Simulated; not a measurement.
AgB₂ under pressure

These are results of an electronic-structure code, DFT PBEsol, scalar-relativistic, plane waves, PAW, not measurements. Settings: 420 eV plane-wave cutoff, Γ-centred 18×18×10 mesh, Fermi-Dirac smearing of 0.15 eV. No spin polarisation. Phonons by linear response, acoustic sum rule imposed.

The cell, relaxed at this level:
```
Ag B
1.0
     3.00691    0.00000    0.00000
    -1.50346    2.60406    0.00000
     0.00000    0.00000    3.94768
Ag B
1 2
Direct
  0.00000 0.00000 0.00000
  0.33333 0.66667 0.50000
  0.66667 0.33333 0.50000
```

In a metal, frequencies and elastic constants depend on the k mesh and the smearing, soft modes and shear constants most.

The cell is relaxed again at 5 and 15 GPa. How do volume, gap and optical modes at Γ (cm⁻¹, counted from the lowest optical one; a degenerate one stands once) change?

## Answers

```
          0 GPa  5 GPa  15 GPa
    V/V0  1.000  0.971   0.924
gap (eV)   0.00   0.00    0.00
  mode 1    29i     30      66
  mode 3    309    334     377
  mode 4    527    530     536
  mode 5    569    594     633
```

Cost: 3 timed runs behind this (PBEsol phonon) took 2.1 to 2.2 min of wall time each, on one thread of Arm Neoverse V1. Launch command: `dft run input.yaml --threads 1 --pin off --max-ram 3072MiB --backend cpu --events-out ev --progress --plain --runs-dir out`. The hosts were shared, and the program was a development build.
